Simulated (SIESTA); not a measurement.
# AgAu under changes of volume

One of the cells (17.872 Å³/atom); the others are scaled copies at fixed shape and fractional positions:

```
CELL_PARAMETERS angstrom
2.95461 0.00000 0.00000
-1.47730 2.55876 0.00000
0.00000 0.00000 4.72801
ATOMIC_POSITIONS crystal
Au 0.66667 0.33333 0.00000
Ag 0.00000 0.00000 0.50000
```

The cell comes from a database or a generator and needn't be the stable form of this composition.

* Program: SIESTA 5.4.2
* Functional: PBEsol
* Potentials or basis: PseudoDojo 0.4 standard (PBEsol files)
* Basis: DZP (energy shift 0.003 Ry; two zetas on semicore shells)
* Grid cutoff: 800 Ry
* Energy shift: 0.003 Ry
* k mesh: 10 × 10 × 6
* Occupations: fermi-dirac, width 0.05 eV
* Spin: no spin polarisation

| volume (Å³/atom) | energy over the lowest point (meV/atom) | pressure (GPa) |
| --- | --- | --- |
| 16.470 | ? | ? |
| 16.821 | 0.00 | 1.3 |
| 17.171 | 0.37 | -1.6 |
| 17.872 | 18.15 | -6.4 |
| 18.223 | 34.26 | -8.3 |
| 18.573 | 54.31 | -10.1 |

Problem. What does the run at 16.470 Å³/atom give?

Solution. Energy over the lowest point 6.29 meV/atom; pressure 4.6 GPa.

Worked out: A Birch-Murnaghan fit of order 3 (a polynomial in V^(-2/3)) to the other rows has its minimum at 16.97 Å³/atom with B0 = V·E''(V) = 141 GPa and B' = 5.2 at fixed shape and positions, which overstates the stiffness. It gives 6.39 meV/atom at 16.470 Å³/atom, against the run's 6.29, and -dE/dV = 4.6 GPa, against 4.6.

Energies are extrapolated to zero smearing.

Caveats: short orbitals over semicore shells can move pressures by several GPa; the basis of atomic orbitals isn't converged, which shifts pressures, moduli and gaps.

Cost: 6 timed runs behind this (PBEsol single point; inputs of 2 atoms) took 41 to 44 s of wall time each (median 42 s), on one thread of Intel Xeon Platinum 8488C (Sapphire Rapids). Launch command of the longest: `siesta < AgAu.fdf > AgAu.out 2>&1`. The hosts were shared with other jobs, which can slow a run.
